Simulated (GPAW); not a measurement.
The system is CrB2.

```xyz
3
Lattice="2.9700 0.0000 0.0000 -1.4850 2.5721 0.0000 0.0000 0.0000 3.0700" Properties=species:S:1:pos:R:3 pbc="T T T"
Cr    0.0000    0.0000    0.0000
B     1.4850    0.8574    1.5350
B     0.0000    1.7147    1.5350
```

Base run:

```yaml
Program: GPAW 26.7.0
Functional: PBEsol
Potentials_or_basis: PAW data sets generated in the run's folder for this functional
Cutoff: 800 eV
Basis: pw
k_mesh: 8 × 8 × 6
Occupations: fermi-dirac, width 0.05 eV
Spin: collinear spin, ferromagnetic start
Starting_moments: "[3.0, 0.0, 0.0] μB"
Hubbard_terms: Cr d U = 3 eV
```

Its results: pressure 11.0 GPa; net moment 2.47 μB per cell; site moments Cr +2.61; B -0.05 μB.

**Question.** The run is repeated on the same cell with these changes: hubbard terms from Cr d U = 3 eV to Cr d U = 2 eV. What comes out?

**Answer.** Pressure 4.4 GPa; net moment 2.22 μB per cell; site moments Cr +2.32; B -0.04 μB.

Caveats: a cell with one magnetic atom can't hold antiferromagnetic order, which such compounds often take; the U is typed as a test and isn't derived for this compound.

Of two timed runs behind this (PBEsol+U band structure; inputs of 3 atoms), the shorter took 65 s of wall time and the longer 68 s, on one thread of Arm Neoverse V1. The hosts were shared with other jobs, which can slow a run.
